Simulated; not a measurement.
Nb:

```
CELL_PARAMETERS angstrom
0.00000 2.11500 2.11500
2.11500 0.00000 2.11500
2.11500 2.11500 0.00000
ATOMIC_POSITIONS crystal
Nb 0.00000 0.00000 0.00000
```

This isn't the form of Nb at room conditions, which is bcc.

Base run:

- Program: an electronic-structure code
- Functional: LDA
- Potentials or basis: all-electron LAPW, scalar-relativistic
- Cutoff: 200 eV
- Density cutoff: 800 eV
- Basis error allowed: 0.001 eV/atom
- k mesh: 11 × 11 × 11
- Occupations: fermi-dirac, width 0.05 eV
- Spin: no spin polarisation

Its results: pressure -11.0 GPa.

**Question.** After a change of settings the same cell gave: pressure -2.5 GPa. Which change was it?
A. functional from LDA to PBEsol; dispersion from none to D4
B. functional from LDA to PBEsol
C. functional from LDA to PBEsol; potentials or basis from all-electron LAPW, scalar-relativistic to all-electron PAW datasets made for the crystal
D. functional from LDA to r2SCAN

**Answer.** D.

Not every run made on this cell is shown here.

Run times: 8 timed runs behind this took 2.9 to 5.2 s of wall time each (median 4.5 s), on one thread of AMD EPYC 7R13 (Zen 3) or Arm Neoverse V2. The hosts were shared, so the times are rough. The program was a development build.
